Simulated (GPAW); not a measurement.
The system is HgF2.

```
Hg F
1.0
     0.00000    2.77000    2.77000
     2.77000    0.00000    2.77000
     2.77000    2.77000    0.00000
Hg F
1 2
Direct
  0.00000 0.00000 0.00000
  0.75000 0.75000 0.75000
  0.25000 0.25000 0.25000
```

Program: GPAW 26.7.0. Alike in all runs: cell as given; k mesh 8 × 8 × 8; cutoff (eV) 800; smearing fermi-dirac 0.05 eV.

Q: Order these runs on this cell by their band gap on the k mesh, lowest first.
A. level PBEsol; potentials or basis PAW data sets generated in the run's folder for this functional, pw; spin off
B. level r2SCAN; potentials or basis GPAW PAW data sets (gpaw-data 1.2.1), pw; spin off; band path GXWKGLUWLK,UX; band points 60
C. level PBEsol; potentials or basis PAW data sets generated in the run's folder for this functional, pw; spin SOC, no magnetisation; band path GXWKGLUWLK,UX; band points 100; spin axis theta (degrees) 54.7; spin axis phi (degrees) 45; soc after scf second variation

A: C (0.49 eV), A (0.95 eV), B (1.68 eV).

Caveats: spin-orbit coupling is left out, which moves the levels of the heavy elements (some runs); spin-orbit coupling was added after a scalar SCF, so levels and gaps hold it while energy, forces, pressure and moments don't (some runs); this program's spin-orbit splittings come out too wide for heavy elements (some runs).

A k mesh can miss the band edges.

Not every run made on this cell is shown here.

Wall time of the runs with 3 atoms in the input: PBEsol single point, 49 s on one thread of Intel Xeon Platinum 8259CL (Skylake/Cascade Lake); PBEsol band structure, 2.5 min on one thread of AMD EPYC 7R43 (Zen 3); r2SCAN band structure, 3.3 min on one thread of Arm Neoverse V2. The times give a sense of scale, and aren't a controlled comparison. The hosts were shared, so the times are rough.
